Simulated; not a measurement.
The system is Mn3AlN.

```
CELL_PARAMETERS angstrom
3.76964 0.00000 0.00000
0.00000 3.76964 0.00000
0.00000 0.00000 3.76964
ATOMIC_POSITIONS crystal
Mn 0.00000 0.00000 0.50000
Mn 0.00000 0.50000 0.00000
Mn 0.50000 0.00000 0.00000
Al 0.50000 0.50000 0.50000
N 0.00000 0.00000 0.00000
```

The cell comes from a database or a generator and needn't be the stable form of this composition.

* Program: an electronic-structure code
* Task: single point
* Functional: PBE
* Potentials or basis: built-in PAW
* Cutoff: 420 eV (not typed: the program's choice for these potentials)
* k mesh: 7 × 7 × 7
* Occupations: fermi-dirac, width 0.05 eV
* Spin: collinear spin, ferromagnetic start
* Starting moments: [4.0, 4.0, 4.0, 0.0, 0.0] μB

On this cell: pressure -1.2 GPa; largest force zero by symmetry; net moment 2.92 μB per cell; site moments Mn +0.89; Al -0.07; N -0.07 μB; band gap on the k mesh none (metal or under the smearing width).

The same run follows on a disturbed copy (atoms moved at random, drawn with an rms of 0.05 Å):

```
Mn Al N
1.0
     3.76964    0.00000    0.00000
     0.00000    3.76964    0.00000
     0.00000    0.00000    3.76964
Mn Al N
3 1 1
Direct
  0.98847 0.98799 0.49458
  0.99419 0.48777 0.00177
  0.50201 0.98845 0.99146
  0.51339 0.50218 0.49224
  0.99800 0.99844 0.98960
```

Task: What changes?

Result: The energy (extrapolated to zero smearing) moves by +10.5 meV/atom; pressure -0.7 GPa; largest force 0.664 eV/Å; net moment 2.90 μB per cell; site moments Mn +0.87, +0.88; Al -0.06; N -0.07 μB; band gap on the k mesh none (metal or under the smearing width).

Forces on the atoms (eV/Å):
```
Mn   0.412  0.155 -0.195
Mn   0.243  0.538 -0.216
Mn  -0.347  0.133  0.082
Al  -0.559 -0.349  0.085
N    0.250 -0.477  0.244
```

Stress tensor (GPa, compression positive):
```
-0.79  0.27 -0.18
 0.27 -0.44  0.06
-0.18  0.06 -0.89
```

Caveats: only a ferromagnetic start was run, and an antiferromagnetic order may lie lower in energy.

Cost: of two timed runs behind this (PBE single point; inputs of 5 atoms), the shorter took 6.5 s of wall time and the longer 72 s, on 2 threads of Intel Xeon Platinum 8259CL (Skylake/Cascade Lake). Launch command: `dft run input.yaml --threads 2 --pin off --max-ram 5120MiB --backend cpu --events-out ev --progress --plain --runs-dir out`. The hosts were shared, so the times are rough. The program was a development build.
